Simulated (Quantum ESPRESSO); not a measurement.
Wanted: the native input for a Quantum ESPRESSO 7.5 run.

```
Task                        : relaxation of cell and atoms
Functional                  : LDA
Potentials or basis         : SSSP 1.3 efficiency PBE
Cutoff                      : 857 eV
Density cutoff              : 6884 eV
k mesh                      : 12 × 12 × 3
Occupations                 : fermi-dirac, width 0.05 eV
Spin                        : no spin polarisation
Target pressure             : 2 GPa
Form of the LDA correlation : PZ81
Mixing beta                 : 0.5
Most SCF iterations         : 120
SCF threshold               : 4e-10 Ry
Most ionic steps            : 40
Forc conv thr               : 0.0004 Ry/bohr
Etot conv thr               : 1e-05 Ry
Ion dynamics                : bfgs
Cell dynamics               : bfgs
Press conv thr              : 0.3 kbar
```

The system is C, a slab with vacuum.

```
C
1.0
     2.45617    0.00000    0.00000
    -1.22809    2.12711    0.00000
     0.00000    0.00000    8.52380
C
2
Cartesian
  1.2281 0.7090 0.0000
  0.0000 1.4181 0.0000
```

One way to write it, as run:

pw.in

```
&CONTROL
  calculation = 'vc-relax'
  prefix = 'pwscf'
  outdir = './tmp'
  pseudo_dir = './pseudo'
  tprnfor = .true.
  tstress = .true.
  disk_io = 'low'
  nstep = 40
  forc_conv_thr = 0.0004
  etot_conv_thr = 1d-05
/
&SYSTEM
  ibrav = 0
  nat = 2
  ntyp = 1
  ecutwfc = 63
  ecutrho = 506
  nbnd = 9
  input_dft = 'pz'
  occupations = 'smearing'
  smearing = 'fd'
  degauss = 0.00367493
/
&ELECTRONS
  conv_thr = 4d-10
  electron_maxstep = 120
  mixing_beta = 0.5
/
&IONS
  ion_dynamics = 'bfgs'
/
&CELL
  cell_dynamics = 'bfgs'
  press = 20
  press_conv_thr = 0.3
/
ATOMIC_SPECIES
C     12.0110 C.pbe-n-kjpaw_psl.1.0.0.UPF
CELL_PARAMETERS bohr
   4.6414889220    0.0000000000    0.0000000000
  -2.3207444610    4.0196473179    0.0000000000
   0.0000000000    0.0000000000   16.1076538906
ATOMIC_POSITIONS bohr
C      2.3207444612    1.3398824392    0.0000000000
C     -0.0000000002    2.6797648787    0.0000000000
K_POINTS automatic
12 12 3 0 0 0
```

Potentials or basis: SSSP 1.3 efficiency PBE.

Command:

```console
$ OMP_NUM_THREADS=1 pw.x -in pw.in > pw.out
```

Results of the run:

| Quantity | Value |
| --- | --- |
| Relaxed volume | 8.83 Å³/atom |
| Relaxed cell | a = 2.443 Å, b = 2.443 Å, c = 3.417 Å, α = 90.00°, β = 90.00°, γ = 120.00° |
| Space group after relaxing (to 0.05 Å) | P6/mmm (No. 191) |
| Energy change on relaxing (the enthalpy is what falls) | -17.4 meV/atom |
| Ionic steps | 21 |
| Band gap on the k mesh | none (metal or under the smearing width) |

Caveat: the potentials were made for another functional, which shifts forces and pressure; the volume moved by over 15 % at a fixed basis, so the end points are rough.

Run time: 3.2 min on 1 thread of Arm Neoverse V1 (shared host), peak memory 0.1 GiB.
